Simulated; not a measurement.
A sound run on TiFe (Pm-3m), start Fe3↑ Fe4↓ (DFT, PBE, PAW with the program's default frozen-core files, scalar-relativistic):

```yaml
crystal:
  lattice:
    - [0.0, 2.976, 2.976]
    - [2.976, 0.0, 0.0]
    - [0.0, 2.976, -2.976]
  atoms:
    - { symbol: Ti, position: [0.5, 0.5, 0.0] }
    - { symbol: Ti, position: [0.0, 0.5, 0.5] }
    - { symbol: Fe, position: [0.0, 0.0, 0.0], spin: 3.0 }
    - { symbol: Fe, position: [0.5, 0.0, 0.5], spin: -3.0 }
magnetization:
  spin_polarized: true
kpoints:
  mp_grid: { grid: [8, 12, 8] }
scf:
  occupations: { method: fermi_dirac, width: 0.05 }
  lower_state_search: "off"
hamiltonian:
  xc: pbe
  pseudopotentials: { kind: paw }
output:
  forces: true
  stress: true
  eigenvalues: true
  populations: true
  write_density: true
  write_potential: true
  elf: true
  volumetric_format: npy
```

It converged in 16 iterations. The moments died out: the run ends unmagnetised. Pressure -4.09 GPa.

The input is then changed, output keys apart:

```diff
+  mixing: { preconditioner: ldos }
-  xc: pbe
+  xc: pbesol
```

Problem. What happens?

Solution. The run converged. Free energy -13847.2816 eV against -13962.0040 eV (not comparable, since the functional, the files or the filling changed), cell moment 0.00 μB, pressure -11.32 GPa.
```
Engine: dft
Pseudopotentials: kind: paw
Pseudopotential: Ti, paw, valence charge 12, recommended cutoff 420 eV (normal), Ti.paw
Pseudopotential: Fe, paw, valence charge 16, recommended cutoff 420 eV (normal), Fe.paw
Functional definition: PBEsol
  exchange = pbesol_x
  correlation = pbesol_c
Crystal: 4 atoms, lattice volume = 52.714 Å³
Basis set: ecut = 420 eV, 1021 PW (Γ), exchange–correlation on 60×40×60 points (8 copies of the dense FFT grid, shifted against one another)
Bands: 38, of which v1, the nominal top of the filled ones, is band 28 counted from 1 (27 counted from 0)
Symmetry: 16 space group operations
Space group: P4/mmm (ITA 123), of the structure as read, at distance tolerance 3.7e-5 Å
Magnetic group: BNS 123.349 (UNI 1009), of the structure as read, at distance tolerance 3.7e-5 Å
k-points: 105 of 768
Non-local potential: Ti, projectors of the file, l = 0: 3, l = 1: 2, l = 2: 3, l = 3: 1
Non-local potential: Fe, projectors of the file, l = 0: 3, l = 1: 2, l = 2: 3, l = 3: 1
PAW form: soft (Blöchl's): semilocal exchange-correlation on the pseudo side does not see the compensation charge
[...]
--- Stress (GPa, compression-positive) ---
      -11.290762      -0.000000       0.000000
       -0.000000     -11.332726       0.000000
        0.000000       0.000000     -11.332726
  P = ⅓ Tr σ = -11.3187 GPa (-113.187 kbar)
--- Band table (eV; the first three rows and the last of 210) ---
  k-point 0 ↑: bands = ["-69.6905", "-69.6847", "-39.7661", "-39.7007", "-35.9162", "-35.9162", "-35.8787", "-35.8784", "-35.8784", "-35.8710", "-16.2393", "-16.2393", "-15.9736", "-15.9735", "-15.9735", "-15.9227", "9.4490", "12.7079", "13.2265", "13.2265", "13.2846", "14.7997", "14.7997", "15.9171", "15.9173", "15.9173", "16.9061", "17.3179", "17.8091", "17.8091", "18.1219", "18.1221", "18.5779" …
  k-point 1 ↑: bands = ["-69.6903", "-69.6849", "-39.7642", "-39.7038", "-35.9148", "-35.9138", "-35.8799", "-35.8789", "-35.8784", "-35.8713", "-16.2320", "-16.2294", "-15.9866", "-15.9839", "-15.9720", "-15.9250", "9.6072", "12.7578", "13.3015", "13.3060", "13.3274", "14.8406", "14.9014", "15.8738", "15.9033", "15.9812", "16.4934", "16.9473", "17.7506", "18.0192", "18.0640", "18.1264", "18.5140" …
  k-point 2 ↑: bands = ["-69.6897", "-69.6855", "-39.7585", "-39.7123", "-35.9107", "-35.9073", "-35.8840", "-35.8807", "-35.8775", "-35.8721", "-16.2102", "-16.2012", "-16.0225", "-16.0133", "-15.9674", "-15.9314", "10.0661", "12.7544", "13.4864", "13.5017", "13.5418", "14.9581", "15.1920", "15.7501", "15.7838", "15.8472", "16.1348", "16.1955", "17.6641", "17.9338", "18.1407", "18.1948", "18.2879 …
  k-point 104 ↓: bands = ["-69.6847", "-69.6847", "-39.7007", "-39.7007", "-35.9164", "-35.9164", "-35.9162", "-35.9162", "-35.8708", "-35.8708", "-16.2393", "-16.2393", "-16.2393", "-16.2393", "-15.9227", "-15.9227", "12.7070", "12.7070", "13.2852", "13.2852", "14.7995", "14.7995", "14.7999", "14.7999", "16.9059", "16.9059", "17.3183", "17.3183", "17.8088", "17.8088", "17.8100", "17.8100", "18.57 …
--- Löwdin populations: 4 sites ---
  site symbol       q [e]    m [muB]
     0     Ti     11.7217    -0.0000
     1     Ti     11.7217    -0.0000
     2     Fe     15.9523    -0.0000
     3     Fe     15.9523     0.0000
  spilling = 0.011643 (of n_electrons = 56.000000)
```

Timing: of two timed runs behind this (inputs of 4 atoms), the shorter took 13 s of wall time and the longer 15 s, on 2 threads of Arm Neoverse V1. Launch command: `dft run input.yaml --threads 2 --pin off --max-ram 6144MiB --backend cpu --events-out ev --progress --plain --runs-dir out`. The hosts were shared with other jobs. The program was a development build.
